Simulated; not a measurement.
# Migration of Li in ZrSi2

Theory: DFT PBE, scalar-relativistic, plane waves, PAW. Run with 420 eV cutoff, 4×3×4 k-mesh, Gaussian smearing of 0.10 eV, no spin polarisation.

In a supercell of 24 host sites, interstitial Li hops to an equivalent place, moving 3.24 Å between the relaxed ends. Climbing-image nudged elastic band at fixed cell with images 0 (start) to 4 (end), the path measured over all atoms, converged to 0.05 eV/Å; the order of the saddle wasn't checked, and the small cell leaves errors of about a tenth of an eV. At the top the atom squeezes straight between two others, where symmetry can hold a band on a ridge, so a bent path, such as one by way of a neighbouring hole, may have a much lower barrier.

Command:

```bash
dft run input.yaml --threads 4 --pin off --max-ram 10240MiB --backend cpu --events-out ev --progress --plain --runs-dir out
```

Input:

```yaml
crystal:
  lattice:
    - [-7.4103613276, 0.0, 0.0]
    - [-1.8525903319, -7.394013126, 0.0]
    - [-3.7051806638, 0.0, 7.3581440199]
  atoms:
    - { symbol: Zr, position: [0.1152657162, 0.7893329981, 0.8748842793] }
    - { symbol: Zr, position: [0.8651461941, 0.7893331528, 0.3751200326] }
    - { symbol: Zr, position: [0.6166661323, 0.7893703608, 0.8755321045] }
    - { symbol: Zr, position: [0.3672046074, 0.7893656298, 0.3744633667] }
    - { symbol: Zr, position: [0.6338573554, 0.209986512, 0.6276133127] }
    - { symbol: Zr, position: [0.3835517, 0.2089969099, 0.1250007118] }
    - { symbol: Zr, position: [0.136470616, 0.2099877214, 0.6223876253] }
    - { symbol: Zr, position: [0.8848079892, 0.2185001305, 0.1250011063] }
    - { symbol: Si, position: [0.2851290426, 0.1045215689, 0.8746381216] }
    - { symbol: Si, position: [0.0347654884, 0.1045208335, 0.3753636652] }
    - { symbol: Si, position: [0.7876200598, 0.1162327611, 0.8700711825] }
    - { symbol: Si, position: [0.5326931839, 0.1162289097, 0.379929439] }
    - { symbol: Si, position: [0.4650668972, 0.8931410303, 0.6250564155] }
    - { symbol: Si, position: [0.2135880648, 0.8938713215, 0.1250003309] }
    - { symbol: Si, position: [0.965128026, 0.8931397035, 0.6249438439] }
    - { symbol: Si, position: [0.708986079, 0.9279275296, 0.1249982457] }
    - { symbol: Si, position: [0.4390954671, 0.5017030758, 0.8717286205] }
    - { symbol: Si, position: [0.1858188042, 0.5017032382, 0.3782724502] }
    - { symbol: Si, position: [0.9517895042, 0.4938336729, 0.8537522915] }
    - { symbol: Si, position: [0.6805463497, 0.4938333102, 0.3962459263] }
    - { symbol: Si, position: [0.3133056777, 0.4999103134, 0.6243741979] }
    - { symbol: Si, position: [0.084890173, 0.493847537, 0.1249986922] }
    - { symbol: Si, position: [0.8126766898, 0.4999118668, 0.6256225315] }
    - { symbol: Si, position: [0.5424777363, 0.4933868465, 0.1249996691] }
    - { symbol: Li, position: [0.7792531239, 0.6305064336, 0.1249979673] }
basis:
  ecutwfc: 420
  xc_grid: 2
kpoints:
  mp_grid: { grid: [4, 3, 4], shift: [0.0, 0.0, 0.0] }
hamiltonian:
  xc: pbe
scf:
  occupations: { method: gaussian, width: 0.1 }
output:
  forces: true
neb:
  images: 3
  f_tol: 0.05
  max_iterations: 70
  order_check: false
  final_atoms:
    - { symbol: Zr, position: [0.113529384, 0.7900122786, 0.8776123747] }
    - { symbol: Zr, position: [0.8664483, 0.7910030901, 0.3749992882] }
    - { symbol: Zr, position: [0.6161426446, 0.790013488, 0.8723866873] }
    - { symbol: Zr, position: [0.3651920108, 0.7814998695, 0.3749988937] }
    - { symbol: Zr, position: [0.6333338677, 0.2106296392, 0.6244678955] }
    - { symbol: Zr, position: [0.3848538059, 0.2106668472, 0.1248799674] }
    - { symbol: Zr, position: [0.1347342838, 0.2106670019, 0.6251157207] }
    - { symbol: Zr, position: [0.8827953926, 0.2106343702, 0.1255366333] }
    - { symbol: Si, position: [0.284871974, 0.1068602965, 0.8750561561] }
    - { symbol: Si, position: [0.0364119352, 0.1061286785, 0.3749996691] }
    - { symbol: Si, position: [0.7849331028, 0.1068589697, 0.8749435845] }
    - { symbol: Si, position: [0.541013921, 0.0720724704, 0.3750017543] }
    - { symbol: Si, position: [0.4623799402, 0.8837672389, 0.6299288175] }
    - { symbol: Si, position: [0.2152345116, 0.8954791665, 0.1246363348] }
    - { symbol: Si, position: [0.9648709574, 0.8954784311, 0.6253618784] }
    - { symbol: Si, position: [0.7173068161, 0.8837710903, 0.120070561] }
    - { symbol: Si, position: [0.4373233102, 0.5000881332, 0.8743774685] }
    - { symbol: Si, position: [0.165109827, 0.506152463, 0.3750013078] }
    - { symbol: Si, position: [0.9366943223, 0.5000896866, 0.8756258021] }
    - { symbol: Si, position: [0.7075222637, 0.5066131535, 0.3750003309] }
    - { symbol: Si, position: [0.2982104958, 0.5061663271, 0.6462477085] }
    - { symbol: Si, position: [0.0641811958, 0.4982967618, 0.1217275498] }
    - { symbol: Si, position: [0.8109045329, 0.4982969242, 0.6282713795] }
    - { symbol: Si, position: [0.5694536503, 0.5061666898, 0.1037540737] }
    - { symbol: Li, position: [0.4707468761, 0.3694935664, 0.3750020327] }
```

Course of the band:

| iteration | largest band force (eV/Å) | climbing image | energies over image 0 (eV) |
| --- | --- | --- | --- |
| 1 | 12.138 | none | 0.000 4.287 11.285 4.287 0.000 |
| 2 | 8.756 | none | 0.000 2.871 7.945 2.871 0.000 |
| 3 | 3.596 | none | 0.000 1.665 4.747 1.665 0.000 |
| 4 | 1.160 | none | 0.000 1.466 3.444 1.466 0.000 |
| 5 | 0.280 | 2 | 0.000 1.449 3.206 1.449 0.000 |
| 6 | 0.077 | 2 | 0.000 1.453 3.185 1.453 0.000 |
| 7 | 0.064 | 2 | 0.000 1.454 3.182 1.454 0.000 |
| 8 | 0.080 | 2 | 0.000 1.458 3.176 1.458 0.000 |
| 9 | 0.085 | 2 | 0.000 1.458 3.172 1.458 0.000 |
| 10 | 0.070 | 2 | 0.000 1.458 3.160 1.458 0.000 |
| 11 | 0.112 | 2 | 0.000 1.471 3.135 1.471 0.000 |
| 12 | 0.089 | 2 | 0.000 1.484 3.125 1.484 0.000 |
| 13 | 0.098 | 2 | 0.000 1.511 3.120 1.511 0.000 |
| 14 | 0.143 | 2 | 0.000 1.527 3.121 1.527 0.000 |
| 15 | 0.009 | 2 | 0.000 1.524 3.118 1.524 0.000 |

Final band:

```
image path (Å) E − E(0) (eV) Li x (Å) Li y (Å) Li z (Å) force on Li (eV/Å)
    0      0.00          0.000    -7.406    -4.662     0.920                0.00
    1      1.04          1.524    -6.974    -4.274     1.286                2.12
    2      2.08          3.118    -6.484    -3.697     1.839                0.00
    3      3.12          1.524    -5.994    -3.120     2.393                2.12
    4      4.17          0.000    -5.562    -2.732     2.759                0.00
```

Barrier 3.12 eV. Time: 24 min on 4 threads of Intel(R) Xeon(R) Processor @ 2.70GHz, on a shared host, peak memory 3.9 GiB.